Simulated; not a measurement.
Wanted: the native input for a run.

```yaml
Task: relaxation of cell and atoms
Functional: PBEsol
Potentials_or_basis: built-in PAW
Cutoff: "420 eV (not typed: the program's choice for these potentials)"
k_mesh: 8 × 8 × 8
Occupations: fermi-dirac, width 0.05 eV
Spin: no spin polarisation
Target_pressure: 5 GPa
Target_pressure_GPa: 5
```

The system is Ca.

```
Ca
1.0
     0.00000    2.79420    2.79420
     2.79420    0.00000    2.79420
     2.79420    2.79420    0.00000
Ca
1
Direct
  0.00000 0.00000 0.00000
```

One way to write it, as run:

input.yaml

```yaml
crystal:
  lattice:
    - [0.0, 2.7942, 2.7942]
    - [2.7942, 0.0, 2.7942]
    - [2.7942, 2.7942, 0.0]
  atoms:
    - { symbol: Ca, position: [0.0, 0.0, 0.0] }
hamiltonian:
  xc: pbesol
  pseudopotentials: { kind: paw }
kpoints:
  mp_grid: { grid: [8, 8, 8] }
scf:
  occupations: { method: fermi_dirac, width: 0.05 }
output:
  forces: true
  stress: true
  eigenvalues: true
relax:
  f_tol: 0.01
  max_steps: 40
  cell: { stress_tol: 0.05, p_target: 5.0 }
```

Potentials or basis: built-in PAW.

Launch:

```bash
$ dft run input.yaml --threads 2 --pin off --max-ram 5632MiB --backend cpu --events-out ev --progress --plain --runs-dir out
```

It gave:

* Relaxed volume: 33.02 Å³/atom
* Relaxed cell: a = 3.601 Å, b = 3.601 Å, c = 3.601 Å, α = 60.00°, β = 60.00°, γ = 60.00°
* Space group after relaxing (to 0.05 Å): Fm-3m (No. 225)
* Energy change on relaxing (the enthalpy is what falls): +89.9 meV/atom
* Ionic steps: 6
* Pressure after relaxing: 5.0 GPa
* Band gap on the k mesh: none (metal or under the smearing width)

Caveat: the volume moved by over 15 %; the plane-wave basis is chosen anew once the cell has moved, so the energies of steps on either side of that aren't comparable; the PAW data sets come from PBE, with cores solved anew for the run's functional, which leaves a small shift of forces and pressure.

Run time: 2.6 s on 2 threads of Arm Neoverse V2, on a shared host, peak memory 0.28 GiB.
